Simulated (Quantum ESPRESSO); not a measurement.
# ZrS2 (P-3m1) in Quantum ESPRESSO: settings compared, part 3 of 4

Quantum ESPRESSO 7.5.

## 5. Phonons, PBE

pw.in reads:

```
&CONTROL
  calculation = 'scf'
  prefix = 'pwscf'
  outdir = './tmp'
  pseudo_dir = './pseudo'
  tprnfor = .true.
  tstress = .true.
  disk_io = 'low'
/
&SYSTEM
  ibrav = 0
  nat = 3
  ntyp = 2
  ecutwfc = 36
  ecutrho = 216
  nbnd = 19
  occupations = 'smearing'
  smearing = 'fd'
  degauss = 0.00367493
/
&ELECTRONS
  conv_thr = 6d-10
  electron_maxstep = 120
  mixing_beta = 0.5
/
ATOMIC_SPECIES
Zr    91.2240 Zr.GGA_PBE-JTH.UPF
S     32.0600 S.GGA_PBE-JTH.UPF
CELL_PARAMETERS angstrom
   3.6913825498    0.0000000000    0.0000000000
  -1.8456912749    3.1968310632    0.0000000000
   0.0000000000    0.0000000000    6.0410770100
ATOMIC_POSITIONS crystal
Zr     0.0000000000    0.0000000000    0.0000000000
S      0.3333333333    0.6666666667    0.2379099700
S      0.6666666667    0.3333333333    0.7620900300
K_POINTS automatic
6 6 4 0 0 1
```

relax.in reads:

```
&CONTROL
  calculation = 'vc-relax'
  prefix = 'pwscf'
  outdir = './tmp'
  pseudo_dir = './pseudo'
  tprnfor = .true.
  tstress = .true.
  disk_io = 'low'
  nstep = 40
  forc_conv_thr = 0.0001
  etot_conv_thr = 1d-06
/
&SYSTEM
  ibrav = 0
  nat = 3
  ntyp = 2
  ecutwfc = 36
  ecutrho = 216
  nbnd = 19
  occupations = 'smearing'
  smearing = 'fd'
  degauss = 0.00367493
/
&ELECTRONS
  conv_thr = 6d-10
  electron_maxstep = 120
  mixing_beta = 0.5
/
&IONS
  ion_dynamics = 'bfgs'
/
&CELL
  cell_dynamics = 'bfgs'
  press = 0
  press_conv_thr = 0.2
/
ATOMIC_SPECIES
Zr    91.2240 Zr.GGA_PBE-JTH.UPF
S     32.0600 S.GGA_PBE-JTH.UPF
CELL_PARAMETERS angstrom
   3.6913825498    0.0000000000    0.0000000000
  -1.8456912749    3.1968310632    0.0000000000
   0.0000000000    0.0000000000    6.0410770100
ATOMIC_POSITIONS crystal
Zr     0.0000000000    0.0000000000    0.0000000000
S      0.3333333333    0.6666666667    0.2379099700
S      0.6666666667    0.3333333333    0.7620900300
K_POINTS automatic
6 6 4 0 0 1
```

scf2.in reads:

```
&CONTROL
  calculation = 'scf'
  prefix = 'pwscf'
  outdir = './tmp'
  pseudo_dir = './pseudo'
  tprnfor = .true.
  tstress = .true.
  disk_io = 'low'
/
&SYSTEM
  ibrav = 0
  nat = 3
  ntyp = 2
  ecutwfc = 36
  ecutrho = 216
  nbnd = 19
  occupations = 'fixed'
/
&ELECTRONS
  conv_thr = 1d-13
  electron_maxstep = 120
  mixing_beta = 0.5
  startingpot = 'file'
  startingwfc = 'file'
/
ATOMIC_SPECIES
Zr    91.2240 Zr.GGA_PBE-JTH.UPF
S     32.0600 S.GGA_PBE-JTH.UPF
CELL_PARAMETERS angstrom
   3.6876616874    0.0000000000    0.0000000000
  -1.8438308437    3.1936087019    0.0000000000
   0.0000000000    0.0000000000    6.6293253333
ATOMIC_POSITIONS crystal
Zr     0.0000000000    0.0000000000    0.0000000000
S      0.3333333333    0.6666666667    0.2180997024
S      0.6666666667    0.3333333333    0.7819002976
K_POINTS automatic
6 6 4 0 0 1
```

ph.in reads:

```
phonons of ZrS2
&INPUTPH
  prefix = 'pwscf'
  outdir = './tmp'
  tr2_ph = 1d-16
  fildyn = 'dyn'
  niter_ph = 60
  alpha_mix(1) = 0.7
  epsil = .true.
/
0.0000000000 0.0000000000 0.0000000000
```

dynmat.in reads:

```
&INPUT
  fildyn = 'dyn'
  asr = 'crystal'
  lperm = .true.
  filout = 'dynmat.disp'
  fileig = 'dynmat.eig'
/
```

dynmat_lo.in reads:

```
&INPUT
  fildyn = 'dyn'
  asr = 'crystal'
  filout = 'dynmat_lo.disp'
  fileig = 'dynmat_lo.eig'
  q(1) = 0
  q(2) = 0
  q(3) = 1
/
```

Potentials or basis: JTH 2.0 PBE.

Started as:

```sh
> OMP_NUM_THREADS=1 pw.x -in pw.in > pw.out
> OMP_NUM_THREADS=1 pw.x -in relax.in > relax.out
> OMP_NUM_THREADS=1 pw.x -in scf2.in > scf2.out
> OMP_NUM_THREADS=1 ph.x -in ph.in > ph.out
> OMP_NUM_THREADS=1 dynmat.x -in dynmat.in > dynmat.out
> OMP_NUM_THREADS=1 dynmat.x -in dynmat_lo.in > dynmat_lo.out
```

pw.out:

```text
This program is part of the open-source Quantum ESPRESSO suite
     for quantum simulation of materials; please cite
         "P. Giannozzi et al., J. Phys.:Condens. Matter 21 395502 (2009);
         "P. Giannozzi et al., J. Phys.:Condens. Matter 29 465901 (2017);
         "P. Giannozzi et al., J. Chem. Phys. 152 154105 (2020);
     in publications or presentations arising from this work. More details at

     file Zr.GGA_PBE-JTH.UPF: wavefunction(s)  5S 5P 4D 0D renormalized
     file S.GGA_PBE-JTH.UPF: wavefunction(s)  3S 0S 3P 0P renormalized
     Message from routine setup:
     using ibrav=0 with symmetry is DISCOURAGED, use correct ibrav instead

     G-vector sticks info
     --------------------
     sticks:   dense  smooth     PW     G-vecs:    dense   smooth      PW
     Sum         733     499    151                25817    14041    2347

     Using Slab Decomposition

     bravais-lattice index     =            0
     lattice parameter (alat)  =       6.9757  a.u.
     unit-cell volume          =     481.0827 (a.u.)^3
     number of atoms/cell      =            3
     number of atomic types    =            2
     number of electrons       =        24.00
     number of Kohn-Sham states=           19
     kinetic-energy cutoff     =      36.0000  Ry
     charge density cutoff     =     216.0000  Ry
     scf convergence threshold =      6.0E-10
     mixing beta               =       0.5000
     number of iterations used =            8  plain     mixing
     Exchange-correlation= SLA PW PBX PBC
                           (   1   4   3   4   0   0   0)
[... 228 lines left out ...]
     3.9926   4.1768   4.9398   5.3173   7.6275   9.6949   9.9561  12.0633
    12.4088  13.0327  14.2735

          k = 0.0000-0.5774 0.2291 (  1742 PWs)   bands (ev):

   -42.5405 -20.7060 -20.5559 -20.5139  -5.2172  -4.6622   2.1075   3.4368
     3.9144   4.2442   5.4533   5.5356   7.5136   9.6893   9.9553  11.7928
    12.3633  12.8314  13.6960

          k = 0.1667 0.2887 0.0764 (  1747 PWs)   bands (ev):
[... 55 lines left out ...]
   -42.5448 -20.6462 -20.5694 -20.5006  -5.2073  -4.9754   2.7239   3.2775
     3.9943   4.3595   5.3554   5.4343   7.7287   9.4900   9.7192  11.6722
    11.7720  13.2704  14.5967

          k =-0.1667 0.4811-0.0764 (  1754 PWs)   bands (ev):

   -42.5405 -20.6738 -20.5573 -20.5457  -5.0392  -4.8651   2.6279   3.3992
     4.0495   4.2604   4.5053   5.1277   8.3747   9.3818   9.8203  11.3300
    12.3886  13.9571  15.0380

          k =-0.1667 0.4811-0.2291 (  1753 PWs)   bands (ev):

   -42.5405 -20.6738 -20.5574 -20.5457  -5.0745  -4.8253   2.5562   3.2042
     4.0567   4.4346   4.6243   5.2900   8.2677   9.3090   9.8197  11.3699
    12.5109  13.5257  14.6804

     the Fermi energy is     6.9452 ev

!    total energy              =    -440.14388125 Ry
     total all-electron energy =      -440.143881 Ry
     estimated scf accuracy    <          1.8E-10 Ry
     smearing contrib. (-TS)   =      -0.00000011 Ry
     internal energy E=F+TS    =    -440.14388114 Ry

     The total energy is F=E-TS. E is the sum of the following terms:
     one-electron contribution =     -51.85016405 Ry
     hartree contribution      =      36.81832389 Ry
     xc contribution           =     -26.15286916 Ry
     ewald contribution        =     -93.21710174 Ry
     one-center paw contrib.   =    -305.74207007 Ry

     convergence has been achieved in  11 iterations

     negative rho (up, down):  1.197E-01 0.000E+00

     Forces acting on atoms (cartesian axes, Ry/au):

     atom    1 type  1   force =     0.00000000   -0.00000000    0.00000000
     atom    2 type  2   force =     0.00000000    0.00000000    0.00139071
     atom    3 type  2   force =     0.00000000    0.00000000   -0.00139071

     Total force =     0.001967     Total SCF correction =     0.000009

     Computing stress (Cartesian axis) and pressure

     negative rho (up, down):  1.197E-01 0.000E+00
          total   stress  (Ry/bohr**3)                   (kbar)     P=        3.99
   0.00000572   0.00000000   0.00000000            0.84        0.00        0.00
   0.00000000   0.00000572   0.00000000            0.00        0.84        0.00
   0.00000000   0.00000000   0.00006991            0.00        0.00       10.28

=------------------------------------------------------------------------------=
   JOB DONE.
=------------------------------------------------------------------------------=
```

relax.out:

```text
This program is part of the open-source Quantum ESPRESSO suite
     for quantum simulation of materials; please cite
         "P. Giannozzi et al., J. Phys.:Condens. Matter 21 395502 (2009);
         "P. Giannozzi et al., J. Phys.:Condens. Matter 29 465901 (2017);
         "P. Giannozzi et al., J. Chem. Phys. 152 154105 (2020);
[... 455 lines left out ...]
  -0.00000000  -0.00000423  -0.00000000           -0.00       -0.62       -0.00
  -0.00000000  -0.00000000  -0.00000266           -0.00       -0.00       -0.39

=------------------------------------------------------------------------------=
   JOB DONE.
=------------------------------------------------------------------------------=
```

Wall time 13 min (1 thread of Arm Neoverse V1, shared host); peak memory 0.15 GiB.

Results:

```yaml
Free_energy: -5988.4788 eV
Relaxed_volume: 26.02 Å³/atom
Relaxed_cell: a = 3.688 Å, b = 3.688 Å, c = 6.629 Å, α = 90.00°, β = 90.00°, γ = 120.00°
Space_group_after_relaxing_to_0.05_Å: P-3m1 (No. 164)
Pressure_after_relaxing: -0.1 GPa
Largest_force_after_relaxing: 0.004 eV/Å
Electronic_dielectric_tensor_diagonal: 11.48, 11.48, 3.60
Born_charges_mean_of_the_diagonal: Zr +5.52; S -2.87 e
Highest_phonon_frequency_at_Γ_LO-TO_splitting_left_out: 319 cm⁻¹
Static_dielectric_tensor_diagonal: 64.56, 64.56, 3.94
```

Forces on the atoms (eV/Å):
```
Zr   0.000  0.000  0.000
S    0.000  0.000  0.004
S    0.000  0.000 -0.004
```

The path:
| step | energy change (eV) | largest force (eV/Å) | pressure (GPa) | volume (Å³) |
| --- | --- | --- | --- | --- |
| 1 | 0.0000 | 0.0358 | 0.40 | 71.29 |
| 2 | -0.0007 | 0.0008 | 0.20 | 71.43 |
| 3 | -0.0015 | 0.0395 | 0.02 | 71.60 |
| 4 | -0.0023 | 0.0783 | -0.12 | 71.79 |
| 5 | -0.0032 | 0.1133 | -0.20 | 72.03 |
| 6 | -0.0043 | 0.1285 | -0.14 | 72.32 |
| 7 | -0.0054 | 0.1130 | 0.06 | 72.64 |
| 8 | -0.0069 | 0.0642 | 0.37 | 73.16 |
| 9 | -0.0085 | 0.0026 | 0.62 | 73.89 |
| 10 | -0.0102 | 0.0508 | 0.66 | 74.97 |
| 11 | -0.0117 | 0.0588 | 0.43 | 76.16 |
| 12 | -0.0124 | 0.0344 | 0.14 | 77.22 |
| 13 | -0.0126 | 0.0120 | 0.00 | 77.82 |
| 14 | -0.0126 | 0.0009 | -0.03 | 78.03 |
| 15 | -0.0126 | 0.0014 | -0.01 | 78.07 |

Final structure:
```xyz
3
Lattice="3.6877 0.0000 0.0000 -1.8438 3.1936 0.0000 0.0000 0.0000 6.6293" Properties=species:S:1:pos:R:3 pbc="T T T"
Zr    0.0000    0.0000    0.0000
S     0.0000    2.1291    1.4459
S     1.8438    1.0645    5.1835
```

Levels at points of the mesh, in eV from the valence-band top:
```csv
k point,band 10,band 11,band 12,band 13,band 14,band 15
"(0.00, 0.00, 0.12)",-0.46,0.00,0.00,1.69,1.69,2.56
```

Phonon frequencies in cm⁻¹ (negative: imaginary):
| q point | frequencies |
| --- | --- |
| (0.000, 0.000, 0.000) | -13 -4 -4 136 136 242 242 303 319 |

Electronic dielectric tensor:
```
11.48  0.00  0.00
 0.00 11.48  0.00
 0.00  0.00  3.60
```

Born effective charge tensors (e):
atom 1, Zr
```
7.57 0.00 0.00
0.00 7.57 0.00
0.00 0.00 1.43
```
atom 2, S
```
-3.95  0.00  0.00
 0.00 -3.95  0.00
 0.00  0.00 -0.71
```
atom 3, S
```
-3.95  0.00  0.00
 0.00 -3.95  0.00
 0.00  0.00 -0.71
```

Optical modes at Γ, degenerate ones joined, polar ones without the macroscopic field:
```csv
cm⁻¹,components,symmetry,active in,"IR intensity, summed ((D/Å)²/amu)"
136,2,Eu,IR,72.26
242,2,Eg,Raman,0.00
303,1,A1g,Raman,0.00
319,1,A2u,IR,1.25
```

Zone-centre frequencies without and with the macroscopic field along z (cm⁻¹):
```csv
,optical modes in rising order
without,136 136 242 242 303 319
with the field,136 136 242 242 303 334
```

Static dielectric tensor, electrons and zone-centre modes:
```
64.56  0.00  0.00
 0.00 64.56  0.00
 0.00  0.00  3.94
```

Caveat: the mesh is thin for the dielectric tensor, Born charges and intensities, which usually come out too large; the cutoff is low for these files, which shifts pressure and relaxed volume; the layers were relaxed without a dispersion term, so their spacing and the soft interlayer modes are unreliable; the Born charges break their sum rule by 0.22 e, a sign of too thin a mesh; this functional lacks dispersion, which binds the layers, so the pressure and a relaxed spacing across them are unreliable.

(Continued in part 4 of 4.)
